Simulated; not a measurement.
Runs of the program on Cs. Symmetry: Im-3m, No. 229, cubic system. Conventional cell: a = 6.257 Å, b = 6.257 Å, c = 6.257 Å, α = 90.00°, β = 90.00°, γ = 90.00°.

```csv
level,pressure (GPa),relaxed volume (Å³/atom)
LDA,0.0,96.45
PBEsol,0.0,(b)
revPBE,0.0,129.46
BLYP,0.0,122.48
RPBE,0.0,(a)
```

Alike in all rows: task relaxation of cell and atoms; potentials or basis all-electron LAPW, scalar-relativistic; no spin polarisation; cell relaxed; k mesh 6 × 6 × 6; smearing fermi-dirac 0.05 eV; basis error allowed 0.001 eV/atom.

Q: Fill in the values left out.

A: (a) 131.57; (b) 109.30.

Caveats: the volume moved by over 15 % (some runs).

Runs at the PBE level aren't shown here.

Timing: 5 timed runs behind this took 1.8 to 3.9 s of wall time each (median 2.7 s), on one thread of Arm Neoverse V1. The hosts were shared, and the program was a development build.
